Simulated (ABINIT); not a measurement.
# LiMoO2 (R-3m) in ABINIT: reference runs, part 2 of 2

ABINIT 10.8.3 (patched build). The steps go on from the part before.

### 3 Single point, PBE (atoms moved at random, drawn with an rms of 0.05 Å)

The input, run.abi:

```
# Pseudopotentials
pp_dirpath "./"
pseudos "Mo.GGA_PBE-JTH.xml, O.GGA_PBE-JTH.xml, Li.GGA_PBE-JTH.xml"

# Structure
acell 5.5836378068 5.5836378068 5.5836378068 Angstrom
rprim
     0.2479808194     0.1431717929     0.9581270015
    -0.2479808194     0.1431717929     0.9581270015
     0.0000000000    -0.2863435857     0.9581270015
ntypat 3
znucl 42 8 3
natom 4
typat 1 2 2 3
xred
     0.0230770000    -0.0112760000    -0.0054820000
     0.7426770000     0.7580080000     0.7684360000
     0.2630730000     0.2431470000     0.2359170000
     0.4536550000     0.5297830000     0.5194410000
chkprim 0
chksymtnons 0
tolsym 1.0e-6

# Plane-wave basis
ecut 23.0
pawecutdg 45.0

# k points
kptopt 1
ngkpt 11 11 11
nshiftk 1
shiftk 0.0 0.0 0.0

# Exchange and correlation
ixc 11

# Bands and occupations
nband 19
occopt 3
tsmear 0.00183747

# SCF cycle
nstep 100
tolvrs 1.0e-9

# Output
iomode 3
prtwf 0
prteig 0
prtebands 0
enunit 1
prtden 1
prtvha 1
prtvclmb 1
prtpot 1
```

Potentials or basis: JTH PAW PBE v2.0.

The run is started by

```bash
$ abinit run.abi > log 2>&1
```

run.abo:

```text
.Version 10.8.3 of ABINIT
 Symmetries : space group P1 (#  1); Bravais aP (primitive triclinic)
================================================================================
 Values of the parameters that define the memory need of the present run
     intxc =       0    ionmov =       0      iscf =      17    lmnmax =      18
     lnmax =       6     mgfft =      48  mpssoang =       3    mqgrid =    3001
     natom =       4  nloc_mem =       2    nspden =       1   nspinor =       1
    nsppol =       1      nsym =       1    n1xccc =       1    ntypat =       3
    occopt =       3   xclevel =       2
       mpw =        1288          nfft =      110592          nkpt =         666
 PAW method is used; the additional fine FFT grid is defined by:
   mgfftf=        64    nfftf =    262144
================================================================================
================================================================================

--------------------------------------------------------------------------------
------------- Echo of variables that govern the present computation ------------
--------------------------------------------------------------------------------
 -outvars: echo values of preprocessed input variables --------
            acell      1.0551546241E+01  1.0551546241E+01  1.0551546241E+01 Bohr
              amu      9.59400000E+01  1.59994000E+01  6.94100000E+00
          chkprim           0
      chksymtnons           0
             ecut      2.30000000E+01 Hartree
           enunit           1
                       outvar_i_n : Printing only first  50 k-points.
              ixc          11
                       outvar_i_n : Printing only first  50 k-points.
         kptrlatt       11    0    0      0   11    0      0    0   11
          kptrlen      5.75647838E+01
            natom           4
            nband          19
            ngfft          48      48      48
          ngfftdg          64      64      64
             nkpt         666
            nstep         100
             nsym           1
           ntypat           3
                       prtocc : prtvol=0, do not print more k-points.
           occopt           3
        pawecutdg      4.50000000E+01 Hartree
         pawxcdev           0
        prtebands           0
           prteig           0
           prtpot           1
         prtvclmb           1
           prtvha           1
            prtwf           0
            rprim      2.4798081940E-01  1.4317179290E-01  9.5812700150E-01
                      -2.4798081940E-01  1.4317179290E-01  9.5812700150E-01
[... 205 lines left out ...]
comment             : Components of total free energy in Hartree
kinetic             :  2.66058533983434E+01
hartree             :  2.40880456703563E+01
xc                  : -1.04857185540264E+01
Ewald energy        : -8.36733324454989E+01
psp_core            :  5.15409879991508E+00
local_psp           : -7.71363326965347E+01
PAW spherical_terms :  6.66771857745782E+00
internal            : -1.08779667249987E+02
'-kT*entropy'       : -2.91262073482393E-04
total_energy        : -1.08779958512061E+02
total_energy_eV     : -2.96005346689348E+03
...

--- !EnergyTermsDC
iteration_state     : {dtset: 1, }
comment             : '"Double-counting" decomposition of free energy'
band_energy         : -1.13895183722454E+01
Ewald energy        : -8.36733324454989E+01
psp_core            :  5.15409879991508E+00
xc_dc               : -2.09312905544930E+01
PAW spherical_terms :  2.06037771967046E+00
internal            : -1.08779664852652E+02
'-kT*entropy'       : -2.91262073482393E-04
total_energy_dc     : -1.08779956114725E+02
total_energy_dc_eV  : -2.96005340165865E+03
...

--- !EnergyTermsWithPAWCore
iteration_state     : {dtset: 1, }
comment             : 'Components of total free energy, including PAW core contributions'
Total energy        : -4.20717918069284E+03
Total energy DC     : -4.20717917829550E+03
Total energy (eV)   : -1.14483177691883E+05
Total energy DC (eV): -1.14483177626648E+05
...

 Cartesian components of stress tensor (hartree/bohr^3)
  sigma(1 1)= -1.83540017E-04  sigma(3 2)= -1.01660405E-04
  sigma(2 2)= -9.22713291E-05  sigma(3 1)= -9.84619622E-05
  sigma(3 3)= -5.87135259E-05  sigma(2 1)= -4.44197527E-05

-Cartesian components of stress tensor (GPa)         [Pressure=  3.2807E+00 GPa]
- sigma(1 1)= -5.39993372E+00  sigma(3 2)= -2.99095238E+00
- sigma(2 2)= -2.71471623E+00  sigma(3 1)= -2.89685094E+00
- sigma(3 3)= -1.72741157E+00  sigma(2 1)= -1.30687425E+00

== END DATASET(S) ==============================================================
================================================================================

 -outvars: echo values of variables after computation  --------
            acell      1.0551546241E+01  1.0551546241E+01  1.0551546241E+01 Bohr
           etotal     -1.0877995611E+02
            fcart     -1.3099542751E-02 -5.5453461408E-03 -6.1667127493E-03
                       9.4607989298E-03  7.4074189574E-03 -4.5535992059E-03
                      -3.5319365825E-04 -3.4788248673E-03  9.3970486531E-03
                       3.9919374797E-03  1.6167520506E-03  1.3232633022E-03
            rprim      2.4798081940E-01  1.4317179290E-01  9.5812700150E-01
                      -2.4798081940E-01  1.4317179290E-01  9.5812700150E-01
                       0.0000000000E+00 -2.8634358570E-01  9.5812700150E-01
           strten     -1.8354001659E-04 -9.2271329101E-05 -5.8713525928E-05
                      -1.0166040511E-04 -9.8461962185E-05 -4.4419752741E-05
           xangst      4.7566368854E-02  1.8198783451E-02  3.3805601989E-02
                      -2.1227840389E-02 -2.8928590691E-02  1.2139421015E+01
                       2.7590238575E-02  2.7488836848E-02  3.9703098661E+00
                      -1.0540949926E-01 -4.4323010903E-02  8.0401533965E+00
             xred      2.3077000000E-02 -1.1276000000E-02 -5.4820000000E-03
                       7.4267700000E-01  7.5800800000E-01  7.6843600000E-01
                       2.6307300000E-01  2.4314700000E-01  2.3591700000E-01
                       4.5365500000E-01  5.2978300000E-01  5.1944100000E-01
 Calculation completed.
```

Hardware: 1 thread of Arm Neoverse V1, shared host.

Results:

* Free energy: -2960.0534 eV
* Pressure: 3.3 GPa
* Largest force: 0.797 eV/Å
* Band gap on the k mesh: none (metal or under the smearing width)
* Valence electrons inside the program's atomic spheres: Mo 11.31; O 4.57; Li 2.11

Forces on the atoms (eV/Å):
```
Mo  -0.674 -0.285 -0.317
O    0.486  0.381 -0.234
O   -0.018 -0.179  0.483
Li   0.205  0.083  0.068
```

Levels at points of the mesh, in eV from the Fermi level:
```csv
k point,band 10,band 11,band 12,band 13,band 14,band 15,band 16,band 17,band 18,band 19
"(0.00, 0.00, 0.00)",-4.93,-3.91,-2.85,-2.83,-1.86,-0.62,-0.38,2.54,2.87,4.33
```

Caveat: an odd number of electrons without spin polarisation forces a metal; a magnetic or distorted state may lie lower.
